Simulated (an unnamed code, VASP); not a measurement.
HgS in VASP and in the unnamed code

```
CELL_PARAMETERS angstrom
0.00000 2.92900 2.69468
2.92900 0.00000 2.69468
2.92900 2.92900 0.00000
ATOMIC_POSITIONS crystal
Hg 0.00000 0.00000 0.00000
S 0.75000 0.75000 0.75000
```

Change from the starting cell: strain +0.000 along x and y, -0.080 along z, atoms carried along.

Alike in both runs: task single point; functional PBEsol; k mesh 14 × 14 × 14; occupations gaussian, width 0.15 eV; no spin polarisation.

|  | VASP | unnamed code |
| --- | --- | --- |
| version | VASP 6.6.1 | unnamed code |
| potentials or method | VASP PAW PBE potentials, release 64 (Hg, S) | scalar-relativistic, plane waves, PAW |
| plane-wave cutoff (eV) | 520 | 420 |
| valence electrons in the cell | 18 | 26 |

|  | VASP | unnamed code | unnamed code less VASP |
| --- | --- | --- | --- |
| gap on the k mesh at the Fermi level (eV) | none | none | - |
| pressure (GPa) | 7.3 | 6.7 | -0.57 |
| largest component of the traceless stress (GPa) | 0.30 | 0.33 | +0.032 |

A gap of «none» marks a metal or a gap that the smearing closes. The two sets of potentials don't hold the same shells in valence.

Caveats: the PAW data sets were made with another functional, which shifts forces and pressure a little (VASP). Spin-orbit coupling is left out, which matters for the levels of Hg.

Run times:

- unnamed code: 14 s of wall time on 1 thread (processor not recorded), started by `dft run input.yaml --threads 1 --pin off --max-ram 1228MiB --backend cpu --events-out ev --progress --plain --runs-dir out`.

Each time is that of a single run on a shared host, so it is rough. A run may also have computed things that aren't shown. The unnamed code was a development build. These times show the scale of the cost.
